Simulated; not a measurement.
# ScC, space group Fm-3m: a test of the smearing width

With the program through its Python package.

At the Python prompt:
```pycon
>>> from dataclasses import dataclass
>>> import dft as az
>>> @dataclass(frozen=True)
... class RunConfig:
...     kgrid: tuple[int, ...] = (10, 10, 10)
...
>>> cfg = RunConfig()
>>> system = (
...     az.Lattice.fcc(4.685746)
...     .space_group(225)
...     .atom("Sc", (0.0, 0.0, 0.0))
...     .atom("C", (0.5, 0.0, 0.0))
...     .primitive()
... )
>>> setup = (
...     system.calculation()
...     .pseudopotentials("paw")
...     .kpoints(*cfg.kgrid)
... )
>>> rows = []
>>> for value in [0.3, 0.2, 0.1, 0.05]:
...     report = setup.occupations("gaussian", width=value).run().report
...     rows.append((value, report["free_energy_ev"] / len(report["lattice"]["sites"]), report["n_iterations"], report["n_kpoints"]))
...
DeckWarning: basis.ecutwfc = 420 eV, auto-derived from the records' recommended cutoffs: set by Sc (normal level)
>>> print("  width (eV)   F/atom (eV)    iterations      k-points")
  width (eV)   F/atom (eV)    iterations      k-points
>>> for row in rows:
...     print(f"{str(row[0]):>12s}  {row[1]:12.5f}  {row[2]:12d}  {row[3]:12d}")
...
         0.3   -1193.53760             6            47
         0.2   -1193.52806             6            47
         0.1   -1193.52252             6            47
        0.05   -1193.52115             6            47
>>> # the last row is the reference
>>> for row in rows[:-1]:
...     shift = 1000 * (row[1] - rows[-1][1])
...     print(f"{row[0]}: {shift:+.2f} meV/atom" + ("  (within 2 meV)" if abs(shift) < 2 else ""))
...
0.3: -16.45 meV/atom
0.2: -6.90 meV/atom
0.1: -1.36 meV/atom  (within 2 meV)
```

Going from 0.05 to 0.3 eV changes F by -16.4 meV an atom. With this scheme F falls roughly as the square of the width; the report's estimate for zero width (energy_sigma0_ev) moves by only +0.3 meV.

Spin is left out of this run. The mesh is modest for a metal, so energies can be off by several to tens of meV an atom and pressures by half a GPa or more; differences at equal mesh fare better. The free energy holds a sizeable smearing term, which stands for no physical temperature. The narrowest width needs the finest mesh, so the last row is no converged reference. No functional is typed, so the default, PBE, holds. The structure comes from a database of computed cells and needn't be a stable or known phase. Warnings are shown shortened and without file and line. Finished in 3.6 s on 1 thread of Arm Neoverse V1 (shared host), peak memory 0.33 GiB.
